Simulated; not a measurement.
BCl2 in its lowest state found on the top face of a (111) slab of Rh (Fm-3m (No. 225)), 4 planes, outer planes Rh (top) and Rh (bottom); 1 a cell of 25.41 Å², its atoms last:

```xyz
19
Lattice="5.4163 0.0000 0.0000 -2.7082 4.6907 0.0000 0.0000 0.0000 26.5036" Properties=species:S:1:pos:R:3 pbc="T T T"
Rh    1.3541    0.7818    8.5000
Rh    0.0000    3.1271    8.5000
Rh    4.0623    0.7818    8.5000
Rh    2.7082    3.1271    8.5000
Rh    2.7082    1.5636   10.7112
Rh    1.3541    3.9089   10.7112
Rh    0.0000    1.5636   10.7112
Rh   -1.3541    3.9089   10.7112
Rh   -1.3611    2.3467   12.8859
Rh   -0.0014   -0.0075   12.8859
Rh    1.3456    2.3401   12.8882
Rh    2.7294    0.0118   12.8700
Rh   -0.0253    3.1117   15.1176
Rh    1.3281    0.7677   15.1184
Rh    2.6996    3.1221   15.0661
Rh    4.0278    0.7616   15.0790
B     0.5103    1.8597   16.7590
Cl   -0.9871    0.9959   17.4691
Cl    1.5474    2.4591   18.0874
```

The calculation used an electronic-structure code, DFT PBE, scalar-relativistic, plane waves, PAW. Cutoff 420 eV; k points 6×6×1 on the computed 19-atom cell (Γ-centred); Gaussian smearing, width 0.10 eV; no spin polarisation. A dipole correction removes the field between periodic images along c.

The clean top face has a work function of 5.13 eV. Adsorption changes the slab's dipole along +c by Δp = -0.0385 e·Å a cell (-0.18 D an adsorbate).

Problem. What change of work function does the Helmholtz equation give?

Solution. A sheet of dipoles makes a step in an electron's potential energy of −e·Δp/(ε0·A), and e/ε0 = 180.95 eV·Å for Δp in e·Å: −180.95 × (-0.0385)/25.41 = +0.27 eV. This is the change of φ(top) − φ(bottom). If the bottom face is unmoved, φ(top) becomes 5.41 eV.

Problem. How does that compare with the calculation?

Solution. φ(top) changes by +0.25 eV and φ(bottom) by -0.03 eV, so their difference changes by +0.28 eV. The bottom face hardly moves.

Problem. What does the sign say about the electrons?

Solution. The change of dipole points into the surface (negative end outward), so the work function rises. The molecule's own dipole can set this sign. Δp also holds the adsorbate's own dipole and the moves of the surface atoms, so it isn't a charge transfer alone.

Spin polarisation was left out, and a magnetic state may lie lower.

Wall-clock times, where recorded: PBE cell relaxation, 2.7 s on 4 threads; PBE relaxation (4 runs, 3 to 19 atoms), 92 s to 12 min each on 1 to 4 threads. They ran on various AMD EPYC, Arm Neoverse and Intel Xeon processors (where recorded). Launch command of the longest: `dft run input.yaml --threads 4 --pin off --max-ram 10240MiB --backend cpu --events-out ev --progress --plain --runs-dir out`. This isn't a like-for-like benchmark. Some hosts were shared, and the program was a development build.
